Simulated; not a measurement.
# Cu3N: maximally localised Wannier functions

Aim: build maximally localised Wannier functions for Cu3N from several sets of trial orbitals, and check spreads and centres, and how well the models interpolate the bands. The runs, in order: PBE, anion s p, 4×4×4; PBE, anion s p, 6×6×6; PBE, anion p, 4×4×4; PBE, metal d and anion p, 4×4×4; PBE, metal d, 4×4×4; r2SCAN, anion s p, 4×4×4; r2SCAN, anion p, 4×4×4; r2SCAN, metal d and anion p, 4×4×4; HSE06, anion s p, 4×4×4; HSE06, metal d, 4×4×4 (level, trial orbitals, Wannier mesh).

The COD entry's cell or inner coordinates are ideal or old and differ from later refinements, so a difference from it is no clean test against experiment.

Program: an electronic-structure code. Level of theory: plane waves, PAW. These are calculated values, not measurements.

2 further runs of the same task are left out: 2 that didn't finish. Runs told in other sessions of the task aren't counted.

## (1) Starting point

The structure is cubic, space group Pm-3m (No. 221). The conventional cell has a = 3.789 Å, b = 3.789 Å, c = 3.789 Å, α = 90.00°, β = 90.00°, γ = 90.00°. Cu (site symmetry 4/mmm) has 2 N at 1.89 Å in its first shell of neighbours. Around N (site symmetry m-3m) lie 6 Cu at 1.89 Å.

Coordinates:

```
CELL_PARAMETERS angstrom
3.78937 0.00000 0.00000
0.00000 3.78937 0.00000
0.00000 0.00000 3.78937
ATOMIC_POSITIONS crystal
Cu 0.50000 0.00000 0.00000
Cu 0.00000 0.50000 0.00000
Cu 0.00000 0.00000 0.50000
N 0.00000 0.00000 0.00000
```

The cell was relaxed beforehand with r2SCAN; those runs aren't shown. No spin polarisation is used; should the compound be magnetic, its bands and low-energy spectrum would differ.

## (2) PBE, anion s p, 4×4×4

input.yaml reads:

```yaml
crystal:
  lattice:
    - [3.7893700625, 0.0, 0.0]
    - [0.0, 3.7893700625, 0.0]
    - [0.0, 0.0, 3.7893700625]
  atoms:
    - { symbol: Cu, position: [0.5, 0.0, 0.0] }
    - { symbol: Cu, position: [0.0, 0.5, 0.0] }
    - { symbol: Cu, position: [0.0, 0.0, 0.5] }
    - { symbol: "N", position: [0.0, 0.0, 0.0] }
kpoints:
  mp_grid: { grid: [6, 6, 6] }
  band_path:
    path:
      - [[0.0, 0.0, 0.0], [1.895448506692e-51, 0.5, -2.964764896782e-35], [0.5, 0.5, -1.69415136959e-35], [0.0, 0.0, 0.0], [0.5, 0.5, 0.5], [1.895448506692e-51, 0.5, -2.964764896782e-35]]
      - [[0.5, 0.5, 0.5], [0.5, 0.5, -1.69415136959e-35]]
    npoints: 10
hamiltonian:
  xc: pbe
scf:
  occupations: { method: fermi_dirac, width: 0.02 }
  n_extra_bands: 6
output:
  forces: false
  stress: false
  eigenvalues: true
  wannier:
    kmesh: [4, 4, 4]
    projections: [{ species: "N", l: s, shell: 2 }, { species: "N", l: p, shell: 2 }]
    minimise: true
    write_hr: true
    conv_tol: 1.0e-08
    max_iter: 3000
```

Command:

```sh
> dft run input.yaml --threads 4 --pin off --max-ram 3686MiB --backend cpu --events-out ev --progress --plain --runs-dir out
```

Log, shortened:

```text
Warning: RAYON_NUM_THREADS=4 ignored (pool sized by the plan → 4); use --threads N
scf.n_extra_bands = 6 over 31 filled bands (N_el = 62.0): the run solves 37 bands
[...]
Pseudopotentials: kind: paw
Pseudopotential: Cu, paw, valence charge 19, recommended cutoff 420 eV (normal), Cu.paw
Pseudopotential: N, paw, valence charge 5, recommended cutoff 420 eV (normal), N.paw
Functional definition: PBE
[...]
Crystal: 4 atoms, lattice volume = 54.413 Å³
Basis set: ecut = 420 eV, 1045 PW (Γ)
Bands: 37, of which v1, the nominal top of the filled ones, is band 31 counted from 1 (30 counted from 0)
Symmetry: 48 space group operations
Space group: Pm-3m (ITA 221), of the structure as read, at distance tolerance 3.8e-5 Å
k-points: 20 of 216
[...]
NSCF: frozen V_eff on 13 k-points
the Wannier pass solved 13 of the 64 points of its mesh, and has the states at the others by symmetry: states obtained by the crystal's operations at points that were solved too leave a residual of 3.49e-13 eV (read by the count's bands and the next), within 4.17e-6 eV
SCF converged after 8 iterations
Free energy (F): -20258.305952 eV
[...]
E sigma→0 (E₀):  -20258.305839 eV
Entropy (-TS):   -0.000225 eV (-0.056 meV/atom)
Fermi energy:    11.584357 eV
[...]
--- Band table (eV; the first three rows and the last of 20) ---
[...]
Wannier search: line search 1 of at most 3000: gauge-dependent spread (as the search counts it) 1.2998877 Å², largest recent change 1.0e-2 Å² and fall left 2.4e-6 Å² against conv_tol 1.0e-8 Å², 0 stops escaped
WARN: <dir> 12 periodic images of 12 elements of H(R) lie 4.88e-4 to 1.95e-3 Å beyond their element's nearest image, near the 9.77e-4 Å window within which an element is shared among its images; whether they share it moves the interpolated H(k) by 7.1e-2 eV (Frobenius norm, root mean [...]
```

It took 2.2 s on 4 threads of Arm Neoverse V2, shared host; peak memory 0.33 GiB.

wannier.win names the bands that the functions span: 13, combinations of 14-31 (counted from 1; 31 are filled). Combinations are drawn from entangled bands, so such a model needn't follow any one band.

The head of wannier.spreads.toml:

```toml
omega_i_ang2 = 6.276511264409287
omega_d_ang2 = 0.0008289787787590795
omega_od_ang2 = 0.7269264937883542
omega_total_ang2 = 7.0042667369764
least_projectability = 0.6118674290146588
b_vectors_match_mmn = true
n_iter = 50
converged = true
rejected_fitted_steps = 0
```

The functions (centres in Å, on-site energies from the top of the filled bands):

```
n       x       y       z  spread (Å²)  on-site (eV)  nearest atoms  distance (Å)
1  -0.247  -0.247  -0.247        1.723        -8.660             N4          0.43
2  -0.077  -0.077   0.405        1.760        -8.413             N4          0.42
3   0.405  -0.076  -0.076        1.761        -8.412             N4          0.42
4  -0.077   0.405  -0.077        1.761        -8.413             N4          0.42
```

The largest hoppings ⟨m, 0|H|n, R⟩, one of each Hermitian pair (signs follow the phases of the functions):

```
m  n      R  distance (Å)  t (eV)
1  2  0 0 0          0.70  -2.698
1  4  0 0 0          0.69  -2.697
1  3  0 0 0          0.69  -2.697
2  4  0 0 0          0.68  -2.577
2  3  0 0 0          0.68  -2.577
3  4  0 0 0          0.68  -2.576
2  1  0 0 1          3.15  -0.486
4  1  0 1 0          3.15  -0.486
3  1  1 0 0          3.15  -0.485
3  3  1 0 0          3.79   0.374
4  4  0 1 0          3.79   0.374
2  2  0 0 1          3.79   0.374
3  3  0 0 1          3.79  -0.293
3  3  0 1 0          3.79  -0.293
```

Interpolated bands at the corners of the path, eV from the top of the filled bands:

```
point      e1     e2     e3     e4
    Γ  -17.07  -4.93  -4.93  -4.93
    X  -16.63  -7.68  -4.76  -4.76
    M  -16.18  -7.03  -7.03  -2.81
    Γ  -17.07  -4.93  -4.93  -4.93
    R  -15.71  -3.16  -3.16  -3.16
    X  -16.63  -7.68  -4.76  -4.76
    R  -15.71  -3.16  -3.16  -3.16
    M  -16.18  -7.03  -7.03  -2.81
```

Along the path each interpolated band stays within 0.06, 1.69, 1.72, 1.76 eV of the nearest computed level, from the lowest band up.

Misses of an eV or more mean that the model does not follow those bands.

## (3) PBE, anion s p, 6×6×6

Edit input.yaml of step 2 so:

```diff
@@ -27,3 +27,3 @@
   wannier:
-    kmesh: [4, 4, 4]
+    kmesh: [6, 6, 6]
     projections: [{ species: "N", l: s, shell: 2 }, { species: "N", l: p, shell: 2 }]
```

Command:

```sh
> dft run input.yaml --threads 4 --pin off --max-ram 3686MiB --backend cpu --events-out ev --progress --plain --runs-dir out
```

Log, shortened:

```text
Warning: RAYON_NUM_THREADS=4 ignored (pool sized by the plan → 4); use --threads N
scf.n_extra_bands = 6 over 31 filled bands (N_el = 62.0): the run solves 37 bands
[...]
Pseudopotentials: kind: paw
Pseudopotential: Cu, paw, valence charge 19, recommended cutoff 420 eV (normal), Cu.paw
Pseudopotential: N, paw, valence charge 5, recommended cutoff 420 eV (normal), N.paw
Functional definition: PBE
[...]
Crystal: 4 atoms, lattice volume = 54.413 Å³
Basis set: ecut = 420 eV, 1045 PW (Γ)
Bands: 37, of which v1, the nominal top of the filled ones, is band 31 counted from 1 (30 counted from 0)
[...]
Free energy (F): -20258.305952 eV
[...]
E sigma→0 (E₀):  -20258.305839 eV
Entropy (-TS):   -0.000225 eV (-0.056 meV/atom)
Fermi energy:    11.584357 eV
[...]
--- Band table (eV; the first three rows and the last of 20) ---
[...]
Wannier search: line search 1 of at most 3000: gauge-dependent spread (as the search counts it) 1.3634436 Å², largest recent change 1.7e-2 Å² and fall left 1.2e-5 Å² against conv_tol 1.0e-8 Å², 0 stops escaped
WARN: <dir> 30 periodic images of 30 elements of H(R) lie 4.88e-4 to 1.95e-3 Å beyond their element's nearest image, near the 9.77e-4 Å window within which an element is shared among its images; whether they share it moves the interpolated H(k) by 3.5e-2 eV (Frobenius norm, root mean [...]
```

Run time: 3 s. Hardware: 4 threads of Arm Neoverse V2, shared host; peak memory 0.42 GiB.

wannier.win names the bands that the functions span: 13, combinations of 14-31 (counted from 1; 31 are filled). Combinations are drawn from entangled bands, so such a model needn't follow any one band.

The head of wannier.spreads.toml:

```toml
omega_i_ang2 = 7.500164335533469
omega_d_ang2 = 0.0006921242596729532
omega_od_ang2 = 0.7566191760705481
omega_total_ang2 = 8.25747563586369
least_projectability = 0.585742179260914
b_vectors_match_mmn = true
n_iter = 50
converged = true
rejected_fitted_steps = 0
```

The functions (centres in Å, on-site energies from the top of the filled bands):

```
n       x       y       z  spread (Å²)  on-site (eV)  nearest atoms  distance (Å)
1  -0.243  -0.242  -0.243        2.041        -8.624             N4          0.42
2  -0.077  -0.077   0.399        2.072        -8.463             N4          0.41
3   0.399  -0.077  -0.077        2.072        -8.463             N4          0.41
4  -0.077   0.399  -0.077        2.072        -8.463             N4          0.41
```

Along the path each interpolated band stays within 0.02, 1.89, 1.86, 1.67 eV of the nearest computed level, from the lowest band up.

Misses of an eV or more mean that the model does not follow those bands.

## (4) PBE, anion p, 4×4×4

Edit input.yaml of step 3 so:

```diff
@@ -27,4 +27,4 @@
   wannier:
-    kmesh: [6, 6, 6]
-    projections: [{ species: "N", l: s, shell: 2 }, { species: "N", l: p, shell: 2 }]
+    kmesh: [4, 4, 4]
+    projections: [{ species: "N", l: p, shell: 2 }]
     minimise: true
@@ -33 +33,5 @@
     max_iter: 3000
+  write_density: true
+  write_potential: true
+  elf: true
+  volumetric_format: npy
```

Command:

```sh
> dft run input.yaml --threads 4 --pin off --max-ram 3686MiB --backend cpu --events-out ev --progress --plain --runs-dir out
```

Log, shortened:

```text
Warning: RAYON_NUM_THREADS=4 ignored (pool sized by the plan → 4); use --threads N
scf.n_extra_bands = 6 over 31 filled bands (N_el = 62.0): the run solves 37 bands
[...]
Pseudopotentials: kind: paw
Pseudopotential: Cu, paw, valence charge 19, recommended cutoff 420 eV (normal), Cu.paw
Pseudopotential: N, paw, valence charge 5, recommended cutoff 420 eV (normal), N.paw
Functional definition: PBE
[...]
Crystal: 4 atoms, lattice volume = 54.413 Å³
[...]
SCF converged after 8 iterations
Free energy (F): -20258.305952 eV
[...]
E sigma→0 (E₀):  -20258.305839 eV
Entropy (-TS):   -0.000225 eV (-0.056 meV/atom)
Fermi energy:    11.584357 eV
[...]
--- Band table (eV; the first three rows and the last of 20) ---
[...]
Wannier search: line search 1 of at most 3000: gauge-dependent spread (as the search counts it) 0.0322522 Å², largest recent change 4.2e-17 Å² and fall left 6.7e-22 Å² against conv_tol 1.0e-8 Å², 0 stops escaped
```

Wall time 2.2 s (4 threads of Arm Neoverse V2, shared host); peak memory 0.34 GiB.

wannier.win, as written (k points left out):

```
! dft wannier90 interface
! projections by site (counted from 0) and shell: 3 2P
! states of the run's bands (counted from 1): combinations of 14-31
! their least projectability: 0.6137
num_bands = 3
num_wann  = 3
num_iter  = 2000
conv_tol = 1e-8
conv_window = 5
guiding_centres = true
write_hr = true

begin unit_cell_cart
Ang
  3.7893700625  0.0  0.0
  0.0  3.7893700625  0.0
  0.0  0.0  3.7893700625
end unit_cell_cart

begin atoms_frac
Cu  0.5  0.0  0.0
Cu  0.0  0.5  0.0
Cu  0.0  0.0  0.5
N  0.0  0.0  0.0
end atoms_frac

mp_grid = 4 4 4
```

wannier.win names the bands that the functions span: combinations of 14-31 (counted from 1; 31 are filled). Combinations are drawn from entangled bands, so such a model needn't follow any one band.

The head of wannier.spreads.toml:

```toml
omega_i_ang2 = 6.817303100749349
omega_d_ang2 = 0.000000000000000000000000900700433782546
omega_od_ang2 = 0.032252219475342896
omega_total_ang2 = 6.849555320224692
least_projectability = 0.613664387053713
b_vectors_match_mmn = true
n_iter = 5
converged = true
rejected_fitted_steps = 0
```

The functions (centres in Å, on-site energies from the top of the filled bands):

```
n      x      y      z  spread (Å²)  on-site (eV)  nearest atoms  distance (Å)
1  0.000  0.000  0.000        2.283        -5.819             N4          0.00
2  0.000  0.000  0.000        2.283        -5.819             N4          0.00
3  0.000  0.000  0.000        2.283        -5.819             N4          0.00
```

The largest hoppings ⟨m, 0|H|n, R⟩, one of each Hermitian pair (signs follow the phases of the functions):

```
m  n      R  distance (Å)  t (eV)
1  1  0 0 1          3.79   0.595
3  3  0 1 0          3.79   0.595
2  2  1 0 0          3.79   0.595
3  3  0 0 1          3.79  -0.387
1  1  0 1 0          3.79  -0.387
1  1  1 0 0          3.79  -0.387
2  2  0 0 1          3.79  -0.387
3  3  1 0 0          3.79  -0.387
```

Interpolated bands at the corners of the path, eV from the top of the filled bands:

```
point     e1     e2     e3
    Γ  -4.93  -4.93  -4.93
    X  -7.68  -4.76  -4.76
    M  -7.03  -7.03  -2.81
    Γ  -4.93  -4.93  -4.93
    R  -3.16  -3.16  -3.16
    X  -7.68  -4.76  -4.76
    R  -3.16  -3.16  -3.16
    M  -7.03  -7.03  -2.81
```

Along the path each interpolated band stays within 1.66, 1.70, 1.70 eV of the nearest computed level, from the lowest band up.

Misses of an eV or more mean that the model does not follow those bands.

(Part 1 of 4 ends here.)
